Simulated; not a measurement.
A single-point run of the program (plane waves, PAW) on SrZrO3 (I4/mcm) from a database of computed structures, with the lines that name the functional removed. The cell was relaxed beforehand with r2SCAN.

```yaml
crystal:
  lattice:
    - [-2.88614, 2.88614, 4.17817]
    - [2.88614, -2.88614, 4.17817]
    - [2.88614, 2.88614, -4.17817]
  atoms:
    - { symbol: Sr, position: [0.75000, 0.25000, 0.50000] }
    - { symbol: Sr, position: [0.25000, 0.75000, 0.50000] }
    - { symbol: Zr, position: [0.00000, 0.00000, 0.00000] }
    - { symbol: Zr, position: [0.50000, 0.50000, 0.00000] }
    - { symbol: O, position: [0.19223, 0.69223, 0.88447] }
    - { symbol: O, position: [0.69223, 0.80777, 0.50000] }
    - { symbol: O, position: [0.30777, 0.19223, 0.50000] }
    - { symbol: O, position: [0.80777, 0.30777, 0.11553] }
    - { symbol: O, position: [0.25000, 0.25000, 0.00000] }
    - { symbol: O, position: [0.75000, 0.75000, 0.00000] }
```

```
scf.n_extra_bands = 6 over 40 filled bands (N_el = 80.0): the run solves 46 bands
Pseudopotential: Sr, paw, valence charge 10, recommended cutoff 420 eV
Pseudopotential: Zr, paw, valence charge 12, recommended cutoff 420 eV
Pseudopotential: O, paw, valence charge 6, recommended cutoff 420 eV
Crystal: 10 atoms, lattice volume = 139.213 Å³
Basis set: ecut = 420 eV, 2717 PW (Γ)
Symmetry: 16 space group operations
Space group: I4/mcm (ITA 140)
k-points: 13 of 64
[warm-up without exact exchange]
SCF 1 stopped early in 2 iterations: F = -18878.680197 eV  dr2 = 8.15e-4
[exact exchange on]
preconditioner: auto → none  [insulator: Δε(μ)=6.296 eV  ℏωp=26.7 eV]
SCF 2 stopped early in 7 iterations: F = -18887.387701 eV  dr2 = 1.88e-5
hybrid outer 1: dexx = +6.217e-2 eV, tail = 9.65e-5 eV
SCF 3 converged in 5 iterations: F = -18887.387606 eV  dr2 = 4.23e-9
hybrid outer 2: dexx = +3.303e-6 eV, tail = 2.91e-8 eV, Δε = 3.24e-3 eV, ΔF = 3.35e-3 eV/Å
hybrid SCF converged: 2 outer / 12 inner (+2 warm-up)
Free energy (F): -18887.387606 eV
Fermi energy:    7.564397 eV
--- Per-component energies (eV) ---
  E_band       = -506.226981
  E_kinetic    = 2223.420968
  E_local      = -4432.839339
  E_nonlocal   = 831.452089
  E_hartree    = 1395.181448
  E_xc         = -865.435040
  E_vxc        = -990.231967
  E_exx        = -260.757662
  E_paw        = -12246.519571
  E_vpaw       = -406.891804
  E_ewald      = -5530.274773
  E_core_change = -1.630500
--- Forces (eV/Å), atoms counted from 1 ---
  atom   1  Sr      0.00000      0.00000      0.00000
  atom   2  Sr      0.00000      0.00000      0.00000
  atom   3  Zr      0.00000      0.00000      0.00000
  atom   4  Zr      0.00000      0.00000      0.00000
  atom   5  O       0.03642      0.03642      0.00000
  atom   6  O     -0.03642      0.03642      0.00000
  atom   7  O       0.03642    -0.03642      0.00000
  atom   8  O     -0.03642    -0.03642      0.00000
  atom   9  O       0.00000      0.00000      0.00000
  atom  10  O       0.00000      0.00000      0.00000
--- Stress (GPa, compression-positive) ---
       -1.218666       0.000000       0.000000
        0.000000      -1.218666       0.000000
        0.000000       0.000000      -1.540440
  P = ⅓ Tr σ = -1.3259 GPa (-13.259 kbar)
--- Band table (eV; the first three rows and the last of 13) ---
  k-point 0: bands = […, 7.0082, 7.3248, 7.4267, 7.4267, 7.4931, 7.4931, 13.5489, 13.5489, 13.9130, 14.9060, …]
  k-point 1: bands = […, 6.4565, 7.0281, 7.1926, 7.2110, 7.2390, 7.5556, 13.6802, 14.5642, 14.8650, 15.8126, …]
  k-point 2: bands = […, 6.3139, 6.4982, 6.8455, 7.1247, 7.2171, 7.5644, 13.8268, 15.5571, 15.6198, 15.6591, …]
  k-point 12: bands = […, 6.4494, 6.4494, 6.7070, 7.3830, 7.3830, 7.3871, 14.1955, 15.3635, 15.3635, 16.0031, …]
```

Levels at the listed points, from bands.tsv (eV from the Fermi energy, bands near the gap, counted from 0):
```tsv
# k_distance	band_35	band_36	band_37	band_38	band_39	band_40	band_41	band_42	band_43
# fermi_ev = 7.564397
# [0, 0, 0] at k_distance = 0.000000
# [0, 0, 0.5] at k_distance = 0.769694
# [0.25, 0.25, 0.25] at k_distance = 1.145647
# [0, 0.5, 0] at k_distance = 1.689903
# [0.5, 0.5, -0.5] at k_distance = 2.351383
# [0.3692895047, 0.6307104953, -0.3692895047] at k_distance = 2.635943
# [-0.3692895047, 0.3692895047, 0.3692895047] at k_distance = 3.549798
# [-0.2385790093, 0.2385790093, 0.5] at k_distance = 3.834358
# [0.5, 0.5, -0.2385790093] at k_distance = 4.748214
# [0, 0, 0.427083] at k_distance = 5.542190
# [0, 0, 0.1] at k_distance = 6.045698
# levels_relative_to = fermi_ev
0.000	-0.240	-0.138	-0.138	-0.071	-0.071	5.984	5.984	6.349	7.342
0.770	-1.066	-0.719	-0.440	-0.347	0.000	6.262	7.993	8.055	8.095
1.146	-1.201	-0.585	-0.585	-0.434	-0.434	7.353	7.353	8.099	8.099
1.690	-0.787	-0.536	-0.536	-0.271	-0.271	7.716	7.716	7.816	7.816
2.351	-1.115	-0.857	-0.181	-0.181	-0.177	6.631	7.799	7.799	8.439
2.636	-0.864	-0.812	-0.725	-0.405	-0.128	7.184	7.647	7.655	8.473
3.550	-0.864	-0.812	-0.725	-0.405	-0.128	7.184	7.647	7.655	8.473
3.834	-0.887	-0.686	-0.542	-0.363	-0.338	7.118	7.581	7.877	8.342
4.748	-0.887	-0.686	-0.542	-0.363	-0.338	7.118	7.581	7.877	8.342
5.542	-0.911	-0.870	-0.434	-0.356	0.000	6.247	7.898	7.995	8.125
6.046	-0.371	-0.276	-0.194	-0.152	-0.048	6.008	6.179	6.542	7.568
```
In order the rows are Γ, X, P, N, M, S, S₀, R, G, Γ–X (0.85), Γ–X (0.20).

Task: Which level of theory was used?
A. LC-ωPBE
B. Hartree-Fock
C. PBE
D. PBE0

Result: D. PBE0. The exchange loop and the term E_exx show exact exchange. PBE0 gives an indirect gap of 5.98 eV, from Γ–X (0.85 of the way from Γ) to Γ; the least direct gap is 6.06 eV at Γ. Among hybrids the size of the gap and of E_exx follows the share and range of exact exchange. The stress of a hybrid is loosely converged here. The log narrows the family; the member has to be judged from the numbers.

Command: `dft run input.yaml --threads 4 --pin off --max-ram 6451MiB --backend cpu --events-out ev --progress --plain --runs-dir out`. Wall time 74 s on 4 threads of Intel(R) Xeon(R) 6975P-C (Granite Rapids), with other jobs on the host; peak host memory 2.5 GiB.

The values are computed, spin-unpolarised, and not measurements.

The runs are scalar-relativistic, without spin-orbit coupling.

The meshes of the hybrids are coarse, so their gaps aren't converged to the digits shown.
